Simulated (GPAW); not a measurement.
SiC (Moissanite 3C):

```
CELL_PARAMETERS angstrom
3.08157 0.00000 0.00000
1.54079 2.66872 0.00000
1.54079 0.88957 2.51609
ATOMIC_POSITIONS crystal
Si 0.00000 0.00000 0.00000
C 0.75000 0.75000 0.75000
```

Base run:

| Quantity | Value |
| --- | --- |
| Program | GPAW 26.7.0 |
| Functional | LDA |
| Potentials or basis | the program's PAW data sets (release 1.2.1) made for this functional |
| Cutoff | 800 eV |
| Basis | pw |
| k mesh | 10 × 10 × 10 |
| Occupations | fermi-dirac, width 0.05 eV |
| Spin | no spin polarisation |

Its results: band gap on the k mesh 1.31 eV, indirect (least direct gap 4.51 eV); pressure -3.3 GPa.

Q: The run is repeated on the same cell with these changes: functional from LDA to revPBE. What comes out?

A: Band gap on the k mesh 1.35 eV, indirect (least direct gap 4.55 eV); pressure 7.0 GPa.

revPBE binds less tightly than LDA, so the same cell stands under more pressure.

Not every run made on this cell is shown here.

Wall time of the runs with 2 atoms in the input: LDA band structure, 21 s on one thread of AMD EPYC 9R14 (Zen 4); revPBE band structure, 30 s on one thread of Arm Neoverse V1. Each time covers all that its run computed. The hosts were shared with other jobs, which can slow a run.
